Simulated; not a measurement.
Set up this calculation, as the native input.

```
Task                : relaxation of cell and atoms
Functional          : RPBE
Potentials or basis : built-in PAW
Cutoff              : 420 eV (not typed: the program's choice for these potentials)
k mesh              : 5 × 5 × 3
Occupations         : fermi-dirac, width 0.05 eV
Spin                : no spin polarisation
```

The system is SiO2 (Cristobalite).

```xyz
12
Lattice="4.9820 0.0000 0.0000 0.0000 4.9820 0.0000 0.0000 0.0000 6.9630" Properties=species:S:1:pos:R:3 pbc="T T T"
Si    3.9805    1.0015    5.2222
Si    3.4925    3.4925    3.4815
Si    1.0015    3.9805    1.7408
Si    1.4895    1.4895    0.0000
O     0.5155    1.1951    5.7227
O     1.2959    3.0065    0.5004
O     4.4665    3.7869    2.2412
O     3.6861    1.9755    3.9819
O     3.0065    1.2959    6.4626
O     3.7869    4.4665    4.7218
O     1.9755    3.6861    2.9811
O     1.1951    0.5155    1.2403
```

One way to write it, as run:

input.yaml

```yaml
crystal:
  lattice:
    - [4.982, 0.0, 0.0]
    - [0.0, 4.982, 0.0]
    - [0.0, 0.0, 6.963]
  atoms:
    - { symbol: Si, position: [0.79897, 0.20103, 0.75] }
    - { symbol: Si, position: [0.70103, 0.70103, 0.5] }
    - { symbol: Si, position: [0.20103, 0.79897, 0.25] }
    - { symbol: Si, position: [0.29897, 0.29897, 0.0] }
    - { symbol: O, position: [0.10347, 0.23989, 0.82187] }
    - { symbol: O, position: [0.26011, 0.60347, 0.07187] }
    - { symbol: O, position: [0.89653, 0.76011, 0.32187] }
    - { symbol: O, position: [0.73989, 0.39653, 0.57187] }
    - { symbol: O, position: [0.60347, 0.26011, 0.92813] }
    - { symbol: O, position: [0.76011, 0.89653, 0.67813] }
    - { symbol: O, position: [0.39653, 0.73989, 0.42813] }
    - { symbol: O, position: [0.23989, 0.10347, 0.17813] }
hamiltonian:
  xc: rpbe
  pseudopotentials: { kind: paw }
kpoints:
  mp_grid: { grid: [5, 5, 3] }
scf:
  occupations: { method: fermi_dirac, width: 0.05 }
output:
  forces: true
  stress: true
  eigenvalues: true
relax:
  f_tol: 0.01
  max_steps: 40
  cell: { stress_tol: 0.05 }
```

Potentials or basis: built-in PAW.

The run is started by

```bash
$ dft run input.yaml --threads 4 --pin off --max-ram 11264MiB --backend cpu --events-out ev --progress --plain --runs-dir out
```

Results of the run:

The relaxed volume is 15.78 Å³/atom, the relaxed cell is a = 5.135 Å, b = 5.135 Å, c = 7.179 Å, α = 90.00°, β = 90.00°, γ = 90.00° and the space group after relaxing (to 0.05 Å) is P4_12_12 (No. 92). The energy gained by relaxing is 23.5 meV/atom. The ionic steps are 10. The pressure after relaxing is 0.0 GPa and the band gap on the k mesh is 5.56 eV, direct.

Caveat: odd divisions of the mesh miss points on the zone boundary, where band edges often lie, so the gap on the mesh can be too wide; the plane-wave basis is chosen anew once the cell has moved, so the energies of steps on either side of that aren't comparable; the pressure holds a Pulay correction of +0.4 GPa for the finite cutoff; the PAW data sets come from PBE, with cores solved anew for the run's functional, which leaves a small shift of forces and pressure.

Wall time 28 s on 4 threads of Arm Neoverse V2, with other jobs on the host, peak memory 0.5 GiB.
